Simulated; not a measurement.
NaCrO2:

```
CELL_PARAMETERS angstrom
1.49540 0.86337 5.25411
-1.49540 0.86337 5.25411
0.00000 -1.72674 5.25411
ATOMIC_POSITIONS crystal
Cr 0.00000 0.00000 0.00000
Na 0.50000 0.50000 0.50000
O 0.73280 0.73280 0.73280
O 0.26720 0.26720 0.26720
```

The cell is a database's computed one.

```yaml
Program: an electronic-structure code
Task: relaxation of cell and atoms
Functional: BLYP
Dispersion: D4
Potentials_or_basis: built-in PAW
Cutoff: "420 eV (not typed: the program's choice for these potentials)"
k_mesh: 10 × 10 × 10
Occupations: fermi-dirac, width 0.05 eV
Spin: collinear spin, ferromagnetic start
Starting_moments: "[3.0, 0.0, 0.0, 0.0] μB"
```

At the start: volume 10.18 Å³/atom.

How do energy, volume and symmetry change on relaxing?

It ends after 7 steps and the volume is 10.38 Å³/atom (+2.1 %); space group R-3m (No. 166, to 0.05 Å); moment 3.00 μB per cell.

Step by step:
```
step  energy change (eV)  largest force (eV/Å)  volume (Å³)
   1              0.0000                0.1879        40.70
   2             -0.0054                0.0838        41.15
   3             -0.0054                0.0082        41.48
   4             -0.0053                0.0003        41.49
   5             -0.0097                0.0002        41.49
   6             -0.0095                0.0003        41.54
   7             -0.0097                0.0003        41.54
```

Final structure:
```cif
data_structure
_symmetry_space_group_name_H-M 'P 1'
_symmetry_Int_Tables_number 1
_cell_length_a 5.5572
_cell_length_b 5.5572
_cell_length_c 5.5572
_cell_angle_alpha 31.476
_cell_angle_beta 31.476
_cell_angle_gamma 31.476
_cell_volume 41.54
loop_
_atom_site_label
_atom_site_type_symbol
_atom_site_fract_x
_atom_site_fract_y
_atom_site_fract_z
_atom_site_occupancy
Cr1 Cr 0.00000 0.00000 0.00000 1
Na1 Na 0.50000 0.50000 0.50000 1
O1 O 0.73290 0.73290 0.73290 1
O2 O 0.26710 0.26710 0.26710 1
```

Caveat: the plane-wave basis is chosen anew once the cell has moved, so the energies of steps on either side of that aren't comparable; the pressure holds a Pulay correction of +0.8 GPa for the finite cutoff; a cell with one magnetic atom can't hold antiferromagnetic order, which such compounds often take; the PAW data sets come from PBE, with cores solved anew for the run's functional, which leaves a small shift of forces and pressure.

Run time: the BLYP+D4 cell relaxation behind this (4 atoms in its input) took 2.7 min of wall time on 2 threads of Intel Xeon at 2.5 GHz (Skylake/Cascade Lake), with a peak memory of 0.51 GiB. Launch command: `dft run input.yaml --threads 2 --pin off --max-ram 5632MiB --backend cpu --events-out ev --progress --plain --runs-dir out`. The host was shared, so the time is rough. The program was a development build.
